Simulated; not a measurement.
## SrClF: computed properties

The calculation used DFT PBE, scalar-relativistic, plane waves, PAW.

Plane waves to 420 eV, a k mesh through Γ of 6×6×4 on the computed 6-atom cell and Gaussian smearing (0.02 eV); no spin polarisation.

The structure is relaxed at this level of theory with its symmetry kept. Whether it is the stable form of this composition wasn't checked.

Space group P4/nmm:1 (No. 129). a = 4.166 Å, b = 4.166 Å, c = 7.054 Å, α = 90.00°, β = 90.00°, γ = 90.00°
```tsv
atom	site	symmetry	x	y	z
Sr	2c	4mm	0.5000	0.0000	0.2002
Cl	2c	4mm	0.5000	0.0000	0.6438
F	2a	-4m2	0.0000	0.0000	0.0000
```

```json
{
 "Space group": "P4/nmm (No. 129)",
 "Volume per atom": "20.41 Å³",
 "Formation energy from the elements' standard states (uncorrected)": "-3.265 eV/atom",
 "Kohn–Sham band gap": "5.95 eV",
 "Löwdin character of the top 1 eV of the valence band": "Cl 3p 92 %",
 "Bader charges (e)": "Sr (2 in the cell) 1.66, Cl (2 in the cell) -0.81, F (2 in the cell) -0.85"
}
```

Timing: 4 timed runs behind this took 2.9 to 48 s of wall time each, on one thread of Intel Xeon 6975P-C (Granite Rapids), where recorded. Among them: PBE single point, 48 s. Some hosts were shared, and the program was a development build.
